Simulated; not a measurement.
Wanted: the native input for a run.

```yaml
Task: band structure
Functional: PBE
Potentials_or_basis: NC
Cutoff: "1252 eV (not typed: the program's choice for these potentials)"
k_mesh: 10 × 10 × 5
Occupations: fermi-dirac, width 0.05 eV
Spin: no spin polarisation
Path: "[[\"X\", \"G\", \"Y\"], [\"L\", \"G\", \"Z\"], [\"N\", \"G\", \"M\"], [\"R\", \"G\"]]"
Points_for_each_segment_of_the_path: 14
```

Crystal: CuO.

```
Cu O
1.0
     2.30558   -1.72961    0.07281
     2.31576    1.74354    0.04815
    -0.70809   -0.03897    5.12907
Cu O
2 2
Direct
  0.01425 0.47965 0.06043
  0.47088 0.15407 0.47412
  0.56927 0.29603 0.26394
  0.44560 0.57025 0.70150
```

The cell isn't the ideal one: all atoms moved at random, sigma 0.25 Å a component, cell strained at random, sigma 0.03.

One way to write it, as run:

input.yaml

```yaml
crystal:
  lattice:
    - [2.30557528, -1.72961264, 0.07280659]
    - [2.31575566, 1.7435441, 0.04814864]
    - [-0.70809278, -0.03896755, 5.12906913]
  atoms:
    - { symbol: Cu, position: [0.01425322, 0.47964541, 0.06043223] }
    - { symbol: Cu, position: [0.47087971, 0.15406821, 0.47412017] }
    - { symbol: O, position: [0.56926815, 0.29603286, 0.26394272] }
    - { symbol: O, position: [0.44559892, 0.57025351, 0.70150487] }
hamiltonian:
  xc: pbe
  pseudopotentials: { kind: nc }
kpoints:
  mp_grid: { grid: [10, 10, 5] }
  band_path:
    path:
      - [[0.0, 0.0, 0.5], [0.0, 0.0, 0.0], [-0.5, 0.0, 0.0]]
      - [[-0.5, 0.0, 0.5], [0.0, 0.0, 0.0], [0.0, -0.5, 0.0]]
      - [[0.0, -0.5, 0.5], [0.0, 0.0, 0.0], [-0.5, -0.5, 0.0]]
      - [[-0.5, -0.5, 0.5], [0.0, 0.0, 0.0]]
    npoints: 14
scf:
  occupations: { method: fermi_dirac, width: 0.05 }
  n_extra_bands: 10
output:
  forces: true
  stress: true
  eigenvalues: true
  fatbands: true
  write_density: true
  write_potential: true
  elf: true
  volumetric_format: npy
```

Potentials or basis: NC.

Run with:

```sh
$ dft run input.yaml --threads 2 --pin off --max-ram 5632MiB --backend cpu --events-out ev --progress --plain --runs-dir out
```

It gave:

- Pressure: 97.6 GPa
- Largest force: 41.952 eV/Å
- Band gap on the k mesh: none (metal or under the smearing width)

Caveat: the cell as given lies far from equilibrium; the run has no spin polarisation; semilocal functionals often make such compounds metallic where correlation or magnetic order opens a gap, which also shifts bond lengths; forces of over 1 eV/Å show positions far from the minimum, so gaps and moduli don't describe the material at rest.

Run time: 2.4 min on 2 threads of Arm Neoverse V1, with other jobs on the host, peak memory 1.2 GiB.
